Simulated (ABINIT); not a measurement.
# ZrB2 (P6/mmm) in ABINIT: notebook, part 2 of 2

ABINIT 10.8.3 (patched build).

## 3. Equation of state, LDA

run.abi reads:

```
# Datasets: one volume each
ndtset 7
getwfk -1
scalecart1 3*0.9795861087
scalecart2 3*0.9864848297
scalecart3 3*0.9932883884
scalecart4 3*1.0000000000
scalecart5 3*1.0066227096
scalecart6 3*1.0131594038
scalecart7 3*1.0196128224

# Pseudopotentials
pp_dirpath "./"
pseudos "Zr.hgh, B.hgh"

# Structure
acell 5.9904318151 5.9904318151 6.6764023983
rprim
     1.0000000000     0.0000000000     0.0000000000
    -0.5000000000     0.8660254038     0.0000000000
     0.0000000000     0.0000000000     1.0000000000
ntypat 2
znucl 40 5
natom 3
typat 1 2 2
xred
     0.0000000000     0.0000000000     0.0000000000
     0.6666666667     0.3333333333     0.5000000000
     0.3333333333     0.6666666667     0.5000000000

# Plane-wave basis
ecut 707.496042 eV

# k points
kptopt 1
ngkpt 10 10 8
nshiftk 1
shiftk 0.0 0.0 0.0

# Exchange and correlation
ixc 7

# Bands and occupations
nband 9
occopt 3
tsmear 0.00183747

# SCF cycle
nstep 100
tolvrs 1.0e-10

# Output
iomode 3
prtwf 1
prtden 0
prteig 0
prtebands 0
enunit 1
```

Potentials or basis: HGH LDA.

On the command line:

```bash
$ abinit run.abi > log 2>&1
```

run.abo:

```text
.Version 10.8.3 of ABINIT
 DATASET    1 : space group P6/m m m (#191); Bravais hP (primitive hexag.)
================================================================================
 Values of the parameters that define the memory need for DATASET  1.
     intxc =       0    ionmov =       0      iscf =       7    lmnmax =       7
     lnmax =       7     mgfft =      32  mpssoang =       3    mqgrid =    3001
     natom =       3  nloc_mem =       1    nspden =       1   nspinor =       1
    nsppol =       1      nsym =      24    n1xccc =       0    ntypat =       2
    occopt =       3   xclevel =       1
       mpw =        1252          nfft =       28800          nkpt =          70
================================================================================
================================================================================
[... 61 lines left out ...]
 DATASET    7 : space group P6/m m m (#191); Bravais hP (primitive hexag.)
================================================================================
[... 1260 lines left out ...]
                       7.5421366591E-30  4.3544546303E-30 -0.0000000000E+00
            fcart4    -7.4915167673E-30 -4.3252292221E-30 -0.0000000000E+00
[... 52 lines left out ...]
           xangst3     0.0000000000E+00  0.0000000000E+00  0.0000000000E+00
                       1.5743620946E+00  9.0895837911E-01  1.7546439369E+00
                      -1.6171895342E-17  1.8179167582E+00  1.7546439369E+00
           xangst4     0.0000000000E+00  0.0000000000E+00  0.0000000000E+00
                       1.5849999989E+00  9.1510017607E-01  1.7664999988E+00
                       2.0239315388E-17  1.8302003521E+00  1.7664999988E+00
           xangst5     0.0000000000E+00  0.0000000000E+00  0.0000000000E+00
                       1.5954969936E+00  9.2116061879E-01  1.7781990153E+00
                       5.6687029054E-17  1.8423212376E+00  1.7781990153E+00
           xangst6     0.0000000000E+00  0.0000000000E+00  0.0000000000E+00
                       1.6058576539E+00  9.2714234880E-01  1.7897460856E+00
                      -2.4330884223E-17  1.8542846976E+00  1.7897460856E+00
           xangst7     0.0000000000E+00  0.0000000000E+00  0.0000000000E+00
                       1.6160863224E+00  9.3304787330E-01  1.8011460495E+00
                      -2.6980641648E-17  1.8660957466E+00  1.8011460495E+00
             xred      0.0000000000E+00  0.0000000000E+00  0.0000000000E+00
                       6.6666666667E-01  3.3333333333E-01  5.0000000000E-01
                       3.3333333333E-01  6.6666666667E-01  5.0000000000E-01
 Calculation completed.
```

Results:

- Equilibrium volume: 9.53 Å³/atom (rough: see the caveat)
- Bulk modulus at fixed shape and positions: 248 GPa (rough)

Energy against volume, from the lowest point:
| volume (Å³/atom) | energy (meV/atom) |
| --- | --- |
| 9.634 | 0.00 |
| 9.839 | 6.58 |
| 10.044 | 19.05 |
| 10.249 | 36.82 |
| 10.454 | 59.35 |
| 10.659 | 86.20 |
| 10.864 | 117.03 |

Caveat: the cutoff is too short for stress, so the log's stress isn't used; pressures at fixed basis lie under the slope of the energies; the minimum lies near or beyond the end of the volumes run; the cell was scaled at fixed shape and fractional positions, which overstates the stiffness of a crystal with free parameters, most of all of layers and chains; HGH potentials are hard and often keep d shells in the core, so these values are rough.

## 4. Band structure, PBE

run.abi reads:

```
# Datasets: ground state, then fixed potential
ndtset 2

# Pseudopotentials
pp_dirpath "./"
pseudos "Zr.upf, B.upf"

# Structure
acell 3.17 3.17 3.533 Angstrom
rprim
     1.0000000000     0.0000000000     0.0000000000
    -0.5000000000     0.8660254038     0.0000000000
     0.0000000000     0.0000000000     1.0000000000
ntypat 2
znucl 40 5
natom 3
typat 1 2 2
xred
     0.0000000000     0.0000000000     0.0000000000
     0.6666666667     0.3333333333     0.5000000000
     0.3333333333     0.6666666667     0.5000000000

# Plane-wave basis
ecut 38.0

# Exchange and correlation
ixc 11

# Bands and occupations
occopt 3
tsmear 0.00183747

# SCF cycle
nstep 100

# Output
iomode 3
prtwf 0
prteig 0
prtebands 0
enunit 1
prtden1 1
prtvha1 1
prtvclmb1 1
prtpot1 1
prtelf1 1

# Dataset 1
kptopt1 1
ngkpt1 10 10 8
nshiftk1 1
shiftk1 0.0 0.0 0.0
nband1 13
tolvrs1 1.0e-10

# Dataset 2: bands along G-M-K-G-A-L-H-A
iscf2 -2
getden2 1
nband2 19
nbdbuf2 4
tolwfr2 1.0e-11
kptopt2 -7
ndivsm2 5
prteig2 1
prtvol2 -3
kptbounds2
     0.0000000000     0.0000000000     0.0000000000
     0.5000000000     0.0000000000     0.0000000000
     0.3333333333     0.3333333333     0.0000000000
     0.0000000000     0.0000000000     0.0000000000
     0.0000000000     0.0000000000     0.5000000000
     0.5000000000     0.0000000000     0.5000000000
     0.3333333333     0.3333333333     0.5000000000
     0.0000000000     0.0000000000     0.5000000000
```

Potentials or basis: PseudoDojo NC SR PBE v0.5 standard.

On the command line:

```bash
$ abinit run.abi > log 2>&1
```

It converged, with:

| Item | Value |
| --- | --- |
| Free energy | -1540.5635 eV |
| Pressure | 0.8 GPa |
| Band gap on the k mesh | none (metal or under the smearing width) |
| Valence electrons inside the program's atomic spheres | Zr 8.44; B 2.65 |

Stress tensor (GPa, compression positive):
```
0.33 0.00 0.00
0.00 0.33 0.00
0.00 0.00 1.61
```

Levels at the corners of the path, in eV from the Fermi level:
```tsv
point	band 6	band 7	band 8	band 9	band 10	band 11	band 12	band 13
Γ	-2.55	-2.55	-2.50	-2.27	3.48	3.48	4.25	4.25
M	-8.43	-3.82	-2.98	-2.60	2.33	2.39	5.00	5.07
K	-7.70	-6.83	-2.37	-2.37	1.65	1.65	3.24	8.58
Γ	-2.55	-2.55	-2.50	-2.27	3.48	3.48	4.25	4.25
A	-6.88	-0.88	-0.88	0.42	0.42	0.86	0.86	1.91
L	-6.91	-4.53	-4.05	-1.93	3.82	4.20	5.37	6.31
H	-8.66	-4.85	-2.60	-2.60	4.17	6.10	6.10	6.64
A	-6.88	-0.88	-0.88	0.42	0.42	0.86	0.86	1.91
```
